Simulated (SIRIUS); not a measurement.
A run of SIRIUS 7.12.0 is set up as follows.

sirius.json

```json
{
  "control": {
    "processing_unit": "cpu",
    "verbosity": 2,
    "num_bands_to_print": 17,
    "print_forces": true,
    "print_stress": true
  },
  "parameters": {
    "electronic_structure_method": "pseudopotential",
    "xc_functionals": ["XC_GGA_X_PBE_SOL", "XC_GGA_C_PBE_SOL"],
    "gk_cutoff": 9.2,
    "pw_cutoff": 18.4,
    "ngridk": [9, 9, 9],
    "shiftk": [0, 0, 0],
    "smearing": "fermi_dirac",
    "smearing_width": 0.0018374661,
    "num_bands": 17,
    "num_mag_dims": 0,
    "num_dft_iter": 100,
    "energy_tol": 1e-08,
    "density_tol": 1e-06
  },
  "iterative_solver": {
    "type": "davidson",
    "min_tolerance": 1e-10
  },
  "mixer": {
    "type": "anderson",
    "beta": 0.7,
    "max_history": 8
  },
  "settings": {
    "tol_ne": 1e-10,
    "pseudo_grid_cutoff": 6.5
  },
  "unit_cell": {
    "lattice_vectors": [
      [5.510675837729, 0.0, 0.0],
      [0.0, 5.510675837729, 0.0],
      [0.0, 0.0, 5.510675837729]
    ],
    "atom_coordinate_units": "lattice",
    "atom_types": ["Ru", "Si"],
    "atom_files": {
      "Si": "Si.json",
      "Ru": "Ru.json"
    },
    "atoms": {
      "Ru": [
        [0.0, 0.0, 0.0]
      ],
      "Si": [
        [0.5, 0.5, 0.5]
      ]
    }
  }
}
```

Potentials or basis: PseudoDojo 0.4.1 PBEsol standard (scalar relativistic).

Command:

```bash
$ upf_to_json Si.upf
$ upf_to_json Ru.upf
$ OMP_NUM_THREADS=1 sirius.scf --input=sirius.json --output=out.json --task=0
```

Task: What does it give for the pressure?

Result: -1.3 GPa.

Task: Predict the band gap on the k mesh.

Result: None (metal or under the smearing width).

Run time: the PBEsol single point behind this (2 atoms in its input) took 28 s (wall time) on one thread of Intel Xeon Platinum 8259CL (Skylake/Cascade Lake). The host was shared with other jobs.
